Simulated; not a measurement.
The system is MnSe.

```xyz
2
Lattice="0.0000 2.9100 2.9100 2.9100 0.0000 2.9100 2.9100 2.9100 0.0000" Properties=species:S:1:pos:R:3 pbc="T T T"
Se    4.3650    4.3650    4.3650
Mn    0.0000    0.0000    0.0000
```

Base run:

```yaml
Program: an electronic-structure code
Functional: PBEsol
Potentials_or_basis: built-in PAW
Cutoff: "420 eV (not typed: the program's choice for these potentials)"
k_mesh: 7 × 7 × 7
Occupations: fermi-dirac, width 0.05 eV
Spin: collinear spin, ferromagnetic start
Starting_moments: "[0.0, 6.0] μB"
Fixed_moment: 6 μB
```

Its results: pressure 9.5 GPa; site moments Se +0.43; Mn +4.42 μB.

Q: The run is repeated on the same cell with these changes: fixed moment from 6 μB to 3 μB; moments at the start from [0.0, 6.0] to [0.0, 3.0]. What comes out?

A: Pressure -10.9 GPa; site moments Se -0.12; Mn +2.93 μB.

Caveats: the total moment is fixed, so each spin has its own Fermi level; a cell with one magnetic atom can't hold antiferromagnetic order, which such compounds often take; the PAW data sets come from PBE, with cores solved anew for the run's functional, which leaves a small shift of forces and pressure; the thresholds are loose for stress.

Time and hardware: of two timed runs behind this (PBEsol single point; inputs of 2 atoms), the shorter took 2.4 s of wall time and the longer 3.6 s, on 2 threads of Arm Neoverse V2. Launch command: `dft run input.yaml --threads 2 --pin off --max-ram 5632MiB --backend cpu --events-out ev --progress --plain --runs-dir out`. The hosts were shared, and the program was a development build.
